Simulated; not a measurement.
## Na2MgCl4: field gradients at two levels of theory

Cell: a Materials Project structure (computed, not necessarily an observed phase), taken as it stands.

```cif
data_Na2MgCl4
_symmetry_space_group_name_H-M 'Pbam'
_symmetry_Int_Tables_number 55
_cell_length_a 6.8884
_cell_length_b 11.8034
_cell_length_c 3.7993
_cell_angle_alpha 90.000
_cell_angle_beta 90.000
_cell_angle_gamma 90.000
loop_
_atom_site_label
_atom_site_type_symbol
_atom_site_symmetry_multiplicity
_atom_site_Wyckoff_symbol
_atom_site_fract_x
_atom_site_fract_y
_atom_site_fract_z
Na Na 4 h 0.0853 0.6815 0.5000
Mg Mg 2 a 0.5000 0.5000 0.0000
Cl7 Cl 4 g 0.1201 0.1966 0.0000
Cl11 Cl 4 h 0.2378 0.9563 0.5000
```

One atom of each set is listed.

First run. All values are calculated (DFT, PBE, plane waves and PAW, scalar-relativistic, 420 eV cutoff, Γ-centred 4×3×7 k-points, Fermi–Dirac smearing 0.02 eV), not measured.

```json
{"site": "Na", "V_zz (10²¹ V/m²)": "-0.47", "η": "0.90"}
{"site": "Mg", "V_zz (10²¹ V/m²)": "-0.86", "η": "0.56"}
{"site": "Cl7", "V_zz (10²¹ V/m²)": "3.26", "η": "0.22"}
{"site": "Cl11", "V_zz (10²¹ V/m²)": "-4.52", "η": "0.30"}
```

Second run. The same atoms and settings, except that the functional is r2SCAN and the cutoff is 500 eV.

Task: Given the first result, estimate the second.

Result: 

```tsv
site	V_zz	η	change of V_zz
Na	-0.48	1.00	-0.01
Mg	-0.86	0.50	0.00
Cl7	3.04	0.23	-0.22
Cl11	-4.27	0.34	+0.25
```

The largest change of V_zz is on Cl11, from -4.52 to -4.27. In per cent, |V_zz| changes by +1 on Mg, -7 to -5 on Cl (all sites that start above 0.5).

Timing: of two timed runs behind this (inputs of 14 atoms), the shorter took 39 s of wall time and the longer 1.7 min, on one thread of Arm Neoverse V1. Launch command: `dft run input.yaml --threads 1 --pin off --max-ram 2560MiB --backend cpu --events-out ev --progress --plain --runs-dir out`. The hosts were shared, so the times are rough. The program was a development build.
